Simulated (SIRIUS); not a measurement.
# Eu (Im-3m) in SIRIUS: notebook, part 2 of 2

SIRIUS 7.12.0.

## (5) Equation of state, BLYP, collinear spin, ferromagnetic start, 48.86 Å³/atom

sirius.json

```json
{
  "control": {
    "processing_unit": "cpu",
    "std_evp_solver_name": "lapack",
    "gen_evp_solver_name": "lapack",
    "verbosity": 2,
    "print_forces": false,
    "ortho_rf": true,
    "use_second_variation": true,
    "rmt_max": 3.0,
    "num_bands_to_print": 24,
    "save_wf": true
  },
  "parameters": {
    "electronic_structure_method": "full_potential_lapwlo",
    "xc_functionals": ["XC_GGA_X_B88", "XC_GGA_C_LYP"],
    "core_relativity": "dirac",
    "valence_relativity": "iora",
    "num_fv_states": 28,
    "smearing": "fermi_dirac",
    "smearing_width": 0.0018374661,
    "pw_cutoff": 20,
    "gk_cutoff": 3.51,
    "lmax_apw": 11,
    "lmax_rho": 8,
    "lmax_pot": 8,
    "num_mag_dims": 1,
    "auto_rmt": 0,
    "ngridk": [8, 8, 8],
    "shiftk": [0, 0, 0],
    "num_dft_iter": 80,
    "energy_tol": 1e-07,
    "density_tol": 1e-05,
    "use_symmetry": true
  },
  "settings": {"tol_ne": 1e-10},
  "iterative_solver": {"type": "exact"},
  "mixer": {"type": "anderson", "beta": 0.2, "max_history": 12},
  "unit_cell": {
    "lattice_vectors": [
      [-4.352039265, 4.352039265, 4.352039265],
      [4.352039265, -4.352039265, 4.352039265],
      [4.352039265, 4.352039265, -4.352039265]
    ],
    "atom_types": ["Eu"],
    "atom_files": {"Eu": "Eu.json"},
    "atoms": {"Eu": [[0.0, 0.0, 0.0, 0.0, 0.0, 7.0]]}
  }
}
```

Eu.json

```json
{
  "name": "europium",
  "symbol": "Eu",
  "number": 63,
  "mass": 151.964,
  "rmin": 1e-06,
  "rmt": 2.65,
  "nrmt": 800,
  "rinf": 18.83,
  "core": "1s2s2p3s3p3d4s4p",
  "valence": [
    {"basis": [{"enu": -0.05, "dme": 0, "n": 0, "auto": 0}, {"enu": -0.05, "dme": 1, "n": 0, "auto": 0}]},
    {"l": 0, "n": 1, "basis": [{"enu": 0.05, "dme": 0, "n": 0, "auto": 0}]},
    {"l": 1, "n": 2, "basis": [{"enu": 0.05, "dme": 0, "n": 0, "auto": 0}]},
    {"l": 2, "n": 3, "basis": [{"enu": 0.05, "dme": 0, "n": 0, "auto": 0}]},
    {"l": 3, "n": 4, "basis": [{"enu": 0.05, "dme": 0, "n": 0, "auto": 0}]},
    {"l": 4, "n": 5, "basis": [{"enu": 0.05, "dme": 0, "n": 0, "auto": 0}]}
  ],
  "lo": [
    {"l": 0, "basis": [{"enu": 0.05, "dme": 0, "n": 0, "auto": 0}, {"enu": 0.05, "dme": 1, "n": 0, "auto": 0}]},
    {
      "l": 0,
      "basis": [{"enu": -1.4777, "dme": 0, "n": 5, "auto": 1}, {"enu": -1.4777, "dme": 1, "n": 5, "auto": 1}]
    },
    {
      "l": 0,
      "basis": [{"enu": -1.4777, "dme": 1, "n": 5, "auto": 1}, {"enu": 0.05, "dme": 0, "n": 0, "auto": 0}]
    },
    {"l": 0, "basis": [{"enu": 0.05, "dme": 0, "n": 0, "auto": 0}, {"enu": 2.3284, "dme": 0, "n": 0, "auto": 0}]},
    {"l": 1, "basis": [{"enu": 0.05, "dme": 0, "n": 0, "auto": 0}, {"enu": 0.05, "dme": 1, "n": 0, "auto": 0}]},
    {
      "l": 1,
      "basis": [{"enu": -0.7139, "dme": 0, "n": 5, "auto": 1}, {"enu": -0.7139, "dme": 1, "n": 5, "auto": 1}]
    },
    {
      "l": 1,
      "basis": [{"enu": -0.7139, "dme": 1, "n": 5, "auto": 1}, {"enu": 0.05, "dme": 0, "n": 0, "auto": 0}]
    },
    {"l": 1, "basis": [{"enu": 0.05, "dme": 0, "n": 0, "auto": 0}, {"enu": 2.6701, "dme": 0, "n": 0, "auto": 0}]},
    {"l": 2, "basis": [{"enu": 0.05, "dme": 0, "n": 0, "auto": 0}, {"enu": 0.05, "dme": 1, "n": 0, "auto": 0}]},
    {
      "l": 2,
      "basis": [{"enu": -4.7848, "dme": 0, "n": 4, "auto": 1}, {"enu": -4.7848, "dme": 1, "n": 4, "auto": 1}]
    },
    {
      "l": 2,
      "basis": [{"enu": -4.7848, "dme": 1, "n": 4, "auto": 1}, {"enu": 0.05, "dme": 0, "n": 0, "auto": 0}]
    },
    {"l": 2, "basis": [{"enu": 0.05, "dme": 0, "n": 0, "auto": 0}, {"enu": 3.0119, "dme": 0, "n": 0, "auto": 0}]},
    {"l": 3, "basis": [{"enu": 0.05, "dme": 0, "n": 0, "auto": 0}, {"enu": 0.05, "dme": 1, "n": 0, "auto": 0}]},
    {"l": 3, "basis": [{"enu": 0.05, "dme": 1, "n": 0, "auto": 0}, {"enu": 0.05, "dme": 2, "n": 0, "auto": 0}]},
    {"l": 3, "basis": [{"enu": 0.05, "dme": 0, "n": 0, "auto": 0}, {"enu": 2.5278, "dme": 0, "n": 0, "auto": 0}]},
    {"l": 4, "basis": [{"enu": 0.05, "dme": 0, "n": 0, "auto": 0}, {"enu": 0.05, "dme": 1, "n": 0, "auto": 0}]},
    {"l": 4, "basis": [{"enu": 0.05, "dme": 0, "n": 0, "auto": 0}, {"enu": 2.7841, "dme": 0, "n": 0, "auto": 0}]}
  ],
  "free_atom": [... radial grid and density of the free atom, the start of the SCF ...]
}
```

sirius_start.json

```json
{
  "control": {
    "processing_unit": "cpu",
    "std_evp_solver_name": "lapack",
    "gen_evp_solver_name": "lapack",
    "verbosity": 1,
    "print_forces": false,
    "ortho_rf": true,
    "use_second_variation": true,
    "rmt_max": 3.0,
    "num_bands_to_print": 24,
    "save_wf": false
  },
  "parameters": {
    "electronic_structure_method": "full_potential_lapwlo",
    "xc_functionals": ["XC_LDA_X", "XC_LDA_C_PW"],
    "core_relativity": "dirac",
    "valence_relativity": "iora",
    "num_fv_states": 28,
    "smearing": "fermi_dirac",
    "smearing_width": 0.0055123983,
    "pw_cutoff": 20,
    "gk_cutoff": 2.81,
    "lmax_apw": 11,
    "lmax_rho": 8,
    "lmax_pot": 8,
    "num_mag_dims": 1,
    "auto_rmt": 0,
    "ngridk": [3, 3, 3],
    "shiftk": [0, 0, 0],
    "num_dft_iter": 30,
    "energy_tol": 0.01,
    "density_tol": 0.05,
    "use_symmetry": true
  },
  "settings": {"tol_ne": 1e-10},
  "iterative_solver": {"type": "exact"},
  "mixer": {"type": "anderson", "beta": 0.2, "max_history": 12},
  "unit_cell": {
    "lattice_vectors": [
      [-4.352039265, 4.352039265, 4.352039265],
      [4.352039265, -4.352039265, 4.352039265],
      [4.352039265, 4.352039265, -4.352039265]
    ],
    "atom_types": ["Eu"],
    "atom_files": {"Eu": "Eu.json"},
    "atoms": {"Eu": [[0.0, 0.0, 0.0, 0.0, 0.0, 7.0]]}
  }
}
```

Command:

```sh
OMP_NUM_THREADS=1 sirius.scf --input=sirius_start.json --output=start.json
OMP_NUM_THREADS=1 sirius.scf --input=sirius.json --output=output.json --task=1
```

It took 2.1 min on 1 thread of Arm Neoverse V2, shared host; peak memory 0.7 GiB.

It converged, with:

```
Free energy                                       : -295331.7860 eV
Band gap on the k mesh                            : none (metal or under the smearing width)
Net moment                                        : 7.23 μB per cell
Site moments                                      : Eu +6.90 μB
All electrons inside the program's atomic spheres : Eu 60.82 (radii Eu 2.65 bohr)
```

Caveat: spin-orbit coupling is left out, which moves the levels of the heavy elements.

## (6) Equation of state, BLYP, collinear spin, ferromagnetic start, 49.84 Å³/atom (volume scaled by 1.02)

sirius.json, as its differences from that of step 5:

```diff
@@ -40,5 +40,5 @@
     "lattice_vectors": [
-      [-4.352039265, 4.352039265, 4.352039265],
-      [4.352039265, -4.352039265, 4.352039265],
-      [4.352039265, 4.352039265, -4.352039265]
+      [-4.380861557, 4.380861557, 4.380861557],
+      [4.380861557, -4.380861557, 4.380861557],
+      [4.380861557, 4.380861557, -4.380861557]
     ],
```

Eu.json is that of step 5.

sirius_start.json, as its differences from that of step 5:

```diff
@@ -40,5 +40,5 @@
     "lattice_vectors": [
-      [-4.352039265, 4.352039265, 4.352039265],
-      [4.352039265, -4.352039265, 4.352039265],
-      [4.352039265, 4.352039265, -4.352039265]
+      [-4.380861557, 4.380861557, 4.380861557],
+      [4.380861557, -4.380861557, 4.380861557],
+      [4.380861557, 4.380861557, -4.380861557]
     ],
```

Potentials or basis: all-electron FP-LAPW, apw+lo standard.

Command:

```sh
OMP_NUM_THREADS=1 sirius.scf --input=sirius_start.json --output=start.json
OMP_NUM_THREADS=1 sirius.scf --input=sirius.json --output=output.json --task=1
```

Run time: 1.7 min. Hardware: 1 thread of Arm Neoverse V2, shared host; peak memory 0.72 GiB.

The run converged. Its results:

```
Free energy                                       : -295331.7783 eV
Band gap on the k mesh                            : none (metal or under the smearing width)
Net moment                                        : 7.24 μB per cell
Site moments                                      : Eu +6.90 μB
All electrons inside the program's atomic spheres : Eu 60.81 (radii Eu 2.65 bohr)
```

Caveat: spin-orbit coupling is left out, which moves the levels of the heavy elements.

## (7) Equation of state, BLYP, collinear spin, ferromagnetic start, 50.81 Å³/atom (volume scaled by 1.04)

sirius.json, as its differences from that of step 6:

```diff
@@ -40,5 +40,5 @@
     "lattice_vectors": [
-      [-4.380861557, 4.380861557, 4.380861557],
-      [4.380861557, -4.380861557, 4.380861557],
-      [4.380861557, 4.380861557, -4.380861557]
+      [-4.4093095071, 4.4093095071, 4.4093095071],
+      [4.4093095071, -4.4093095071, 4.4093095071],
+      [4.4093095071, 4.4093095071, -4.4093095071]
     ],
```

Eu.json

```json
{
  "name": "europium",
  "symbol": "Eu",
  "number": 63,
  "mass": 151.964,
  "rmin": 1e-06,
  "rmt": 2.65,
  "nrmt": 800,
  "rinf": 18.83,
  "core": "1s2s2p3s3p3d4s4p",
  "valence": [
    {"basis": [{"enu": -0.06, "dme": 0, "n": 0, "auto": 0}, {"enu": -0.06, "dme": 1, "n": 0, "auto": 0}]},
    {"l": 0, "n": 1, "basis": [{"enu": 0.04, "dme": 0, "n": 0, "auto": 0}]},
    {"l": 1, "n": 2, "basis": [{"enu": 0.04, "dme": 0, "n": 0, "auto": 0}]},
    {"l": 2, "n": 3, "basis": [{"enu": 0.04, "dme": 0, "n": 0, "auto": 0}]},
    {"l": 3, "n": 4, "basis": [{"enu": 0.04, "dme": 0, "n": 0, "auto": 0}]},
    {"l": 4, "n": 5, "basis": [{"enu": 0.04, "dme": 0, "n": 0, "auto": 0}]}
  ],
  "lo": [
    {"l": 0, "basis": [{"enu": 0.04, "dme": 0, "n": 0, "auto": 0}, {"enu": 0.04, "dme": 1, "n": 0, "auto": 0}]},
    {
      "l": 0,
      "basis": [{"enu": -1.4877, "dme": 0, "n": 5, "auto": 1}, {"enu": -1.4877, "dme": 1, "n": 5, "auto": 1}]
    },
    {
      "l": 0,
      "basis": [{"enu": -1.4877, "dme": 1, "n": 5, "auto": 1}, {"enu": 0.04, "dme": 0, "n": 0, "auto": 0}]
    },
    {"l": 0, "basis": [{"enu": 0.04, "dme": 0, "n": 0, "auto": 0}, {"enu": 2.3184, "dme": 0, "n": 0, "auto": 0}]},
    {"l": 1, "basis": [{"enu": 0.04, "dme": 0, "n": 0, "auto": 0}, {"enu": 0.04, "dme": 1, "n": 0, "auto": 0}]},
    {
      "l": 1,
      "basis": [{"enu": -0.7239, "dme": 0, "n": 5, "auto": 1}, {"enu": -0.7239, "dme": 1, "n": 5, "auto": 1}]
    },
    {
      "l": 1,
      "basis": [{"enu": -0.7239, "dme": 1, "n": 5, "auto": 1}, {"enu": 0.04, "dme": 0, "n": 0, "auto": 0}]
    },
    {"l": 1, "basis": [{"enu": 0.04, "dme": 0, "n": 0, "auto": 0}, {"enu": 2.6601, "dme": 0, "n": 0, "auto": 0}]},
    {"l": 2, "basis": [{"enu": 0.04, "dme": 0, "n": 0, "auto": 0}, {"enu": 0.04, "dme": 1, "n": 0, "auto": 0}]},
    {
      "l": 2,
      "basis": [{"enu": -4.7948, "dme": 0, "n": 4, "auto": 1}, {"enu": -4.7948, "dme": 1, "n": 4, "auto": 1}]
    },
    {
      "l": 2,
      "basis": [{"enu": -4.7948, "dme": 1, "n": 4, "auto": 1}, {"enu": 0.04, "dme": 0, "n": 0, "auto": 0}]
    },
    {"l": 2, "basis": [{"enu": 0.04, "dme": 0, "n": 0, "auto": 0}, {"enu": 3.0019, "dme": 0, "n": 0, "auto": 0}]},
    {"l": 3, "basis": [{"enu": 0.04, "dme": 0, "n": 0, "auto": 0}, {"enu": 0.04, "dme": 1, "n": 0, "auto": 0}]},
    {"l": 3, "basis": [{"enu": 0.04, "dme": 1, "n": 0, "auto": 0}, {"enu": 0.04, "dme": 2, "n": 0, "auto": 0}]},
    {"l": 3, "basis": [{"enu": 0.04, "dme": 0, "n": 0, "auto": 0}, {"enu": 2.5178, "dme": 0, "n": 0, "auto": 0}]},
    {"l": 4, "basis": [{"enu": 0.04, "dme": 0, "n": 0, "auto": 0}, {"enu": 0.04, "dme": 1, "n": 0, "auto": 0}]},
    {"l": 4, "basis": [{"enu": 0.04, "dme": 0, "n": 0, "auto": 0}, {"enu": 2.7741, "dme": 0, "n": 0, "auto": 0}]}
  ],
  "free_atom": [... radial grid and density of the free atom, the start of the SCF ...]
}
```

sirius_start.json, as its differences from that of step 6:

```diff
@@ -40,5 +40,5 @@
     "lattice_vectors": [
-      [-4.380861557, 4.380861557, 4.380861557],
-      [4.380861557, -4.380861557, 4.380861557],
-      [4.380861557, 4.380861557, -4.380861557]
+      [-4.4093095071, 4.4093095071, 4.4093095071],
+      [4.4093095071, -4.4093095071, 4.4093095071],
+      [4.4093095071, 4.4093095071, -4.4093095071]
     ],
```

Command:

```sh
OMP_NUM_THREADS=1 sirius.scf --input=sirius_start.json --output=start.json
OMP_NUM_THREADS=1 sirius.scf --input=sirius.json --output=output.json --task=1
```

Run time: 1.8 min. Hardware: 1 thread of Arm Neoverse V2, shared host; peak memory 0.72 GiB.

Results (log left out):

* Free energy: -295331.7697 eV
* Band gap on the k mesh: none (metal or under the smearing width)
* Net moment: 7.25 μB per cell
* Site moments: Eu +6.90 μB
* All electrons inside the program's atomic spheres: Eu 60.81 (radii Eu 2.65 bohr)

Caveat: spin-orbit coupling is left out, which moves the levels of the heavy elements.

## (8) Equation of state, BLYP, collinear spin, ferromagnetic start, 51.79 Å³/atom (volume scaled by 1.06)

sirius.json, as its differences from that of step 7:

```diff
@@ -40,5 +40,5 @@
     "lattice_vectors": [
-      [-4.4093095071, 4.4093095071, 4.4093095071],
-      [4.4093095071, -4.4093095071, 4.4093095071],
-      [4.4093095071, 4.4093095071, -4.4093095071]
+      [-4.4373950382, 4.4373950382, 4.4373950382],
+      [4.4373950382, -4.4373950382, 4.4373950382],
+      [4.4373950382, 4.4373950382, -4.4373950382]
     ],
```

Eu.json is that of step 7.

sirius_start.json, as its differences from that of step 7:

```diff
@@ -40,5 +40,5 @@
     "lattice_vectors": [
-      [-4.4093095071, 4.4093095071, 4.4093095071],
-      [4.4093095071, -4.4093095071, 4.4093095071],
-      [4.4093095071, 4.4093095071, -4.4093095071]
+      [-4.4373950382, 4.4373950382, 4.4373950382],
+      [4.4373950382, -4.4373950382, 4.4373950382],
+      [4.4373950382, 4.4373950382, -4.4373950382]
     ],
```

Command:

```sh
OMP_NUM_THREADS=1 sirius.scf --input=sirius_start.json --output=start.json
OMP_NUM_THREADS=1 sirius.scf --input=sirius.json --output=output.json --task=1
```

Wall time 1.8 min (1 thread of Arm Neoverse V2, shared host); peak memory 0.73 GiB.

Results (log left out):

| Quantity | Value |
| --- | --- |
| Free energy | -295331.7599 eV |
| Band gap on the k mesh | none (metal or under the smearing width) |
| Net moment | 7.25 μB per cell |
| Site moments | Eu +6.91 μB |
| All electrons inside the program's atomic spheres | Eu 60.80 (radii Eu 2.65 bohr) |

Caveat: spin-orbit coupling is left out, which moves the levels of the heavy elements.

## (9) Equation of state, BLYP, collinear spin, ferromagnetic start

Potentials or basis: all-electron FP-LAPW, apw+lo standard.

This step only gathers the single runs of the series.

What came out:

- Equilibrium volume: 44.13 Å³/atom (rough: see the caveat)
- Bulk modulus: 15.7 GPa (rough)

Energy against volume, from the lowest point:
| volume (Å³/atom) | energy (meV/atom) |
| --- | --- |
| 45.927 | 0.00 |
| 46.904 | 3.93 |
| 47.882 | 9.83 |
| 48.859 | 16.70 |
| 49.836 | 24.38 |
| 50.813 | 33.06 |
| 51.790 | 42.77 |

Caveat: the minimum lies near or beyond the end of the volumes run; spin-orbit coupling is left out, which moves the levels of the heavy elements. The state reached can hang on the start; a lower one may exist.
